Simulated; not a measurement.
Runs of the program on Yb. The structure is cubic, space group Fm-3m (No. 225). The conventional cell has a = 5.486 Å, b = 5.486 Å, c = 5.486 Å, α = 90.00°, β = 90.00°, γ = 90.00°. Yb (site symmetry m-3m) has 12 Yb at 3.88 Å as nearest neighbours.

| task | level | potentials or basis | U | cell | k mesh | cutoff (eV) | smearing | basis error allowed | gap on the mesh (eV) | pressure (GPa) | moment (μB) | relaxed volume (Å³/atom) |
| --- | --- | --- | --- | --- | --- | --- | --- | --- | --- | --- | --- | --- |
| band structure | r2SCAN | all-electron LAPW, scalar-relativistic | - | as given | 8 × 8 × 8 | 171 | fermi-dirac 0.05 eV | 0.001 eV/atom | - | (b) | 0.00 | - |
| density of states | PBEsol+U | all-electron LAPW, scalar-relativistic | Yb f U = 8 eV | as given | 8 × 8 × 8 | 171 | fermi-dirac 0.05 eV | 0.001 eV/atom | none | -1.2 | 0.00 | - |
| single point | LDA | all-electron LAPW, scalar-relativistic | - | as given | 8 × 8 × 8 | 171 | gaussian 0.02 eV | 0.001 eV/atom | none | -4.4 | 0.00 | - |
| density of states | PBEsol+U | all-electron LAPW, scalar-relativistic | Yb f U = 4 eV | as given | 8 × 8 × 8 | 171 | fermi-dirac 0.05 eV | 0.001 eV/atom | none | (a) | 0.00 | - |
| relaxation of cell and atoms | revPBE | all-electron LAPW, scalar-relativistic | - | relaxed | 6 × 6 × 6 | - | fermi-dirac 0.05 eV | 0.001 eV/atom | - | 0.0 | 0.00 | 38.06 |
| band structure | PBEsol | all-electron LAPW, inner shells corrected to Dirac's equation | - | as given | 8 × 8 × 8 | 171 | fermi-dirac 0.05 eV | 0.001 eV/atom | - | -3.3 | 0.00 | - |
| relaxation of cell and atoms | RPBE | all-electron LAPW, scalar-relativistic | - | relaxed | 6 × 6 × 6 | - | fermi-dirac 0.05 eV | 0.001 eV/atom | - | 0.0 | 0.00 | 38.83 |
| band structure | PBEsol | all-electron PAW datasets made for the crystal | - | as given | 8 × 8 × 8 | 280 | fermi-dirac 0.05 eV | - | - | -3.3 | 0.00 | - |
| single point | RPBE | all-electron LAPW, scalar-relativistic | - | as given | 8 × 8 × 8 | 171 | gaussian 0.02 eV | 0.001 eV/atom | none | -1.0 | 0.00 | - |
| density of states | PBEsol+U | all-electron LAPW, scalar-relativistic | Yb f U = 2 eV | as given | 8 × 8 × 8 | 171 | fermi-dirac 0.05 eV | 0.001 eV/atom | none | -2.5 | 0.00 | - |
| density of states | PBEsol+U | all-electron LAPW, scalar-relativistic | Yb f U = 6 eV | as given | 8 × 8 × 8 | 171 | fermi-dirac 0.05 eV | 0.001 eV/atom | none | (c) | 0.00 | - |
| relaxation of cell and atoms | BLYP | all-electron LAPW, scalar-relativistic | - | relaxed | 6 × 6 × 6 | - | fermi-dirac 0.05 eV | 0.001 eV/atom | - | 0.0 | 0.00 | 37.69 |

Alike in all rows: spin collinear, ferromagnetic start.

Question: Estimate the missing entries.

Answer: (a) -1.9; (b) -2.4; (c) -1.5.

Caveats: an open f shell can end in a state above the lowest; spin-orbit coupling is left out, which moves the levels of the heavy elements; the magnetic state may not be the lowest (some runs); U is the effective U less J, on atomic orbitals that reach past the spheres (some runs); the k mesh is thin for a metal, which can move the energy by tens of meV per atom (some runs).

A k mesh can miss the band edges, and the runs leave out spin-orbit coupling on Yb.

A gap of «none» marks a metal or a gap under the smearing width.

Not every run made on this cell is shown here.

Run times: 12 timed runs behind this needed 11 to 82 s of wall time each (median 20 s), on 2 threads of various AMD EPYC, Arm Neoverse and Intel Xeon processors. Among them: LDA single point, 11 s; r2SCAN band structure, 16 s; BLYP cell relaxation, 18 s; RPBE cell relaxation, 20 s; revPBE cell relaxation, 20 s; RPBE single point, 24 s. Launch command: `dft run input.yaml --threads 2 --pin off --max-ram 6144MiB --backend cpu --events-out ev --progress --plain --runs-dir out`. This isn't a like-for-like benchmark. The hosts were shared, so the times are rough. The program was a development build.
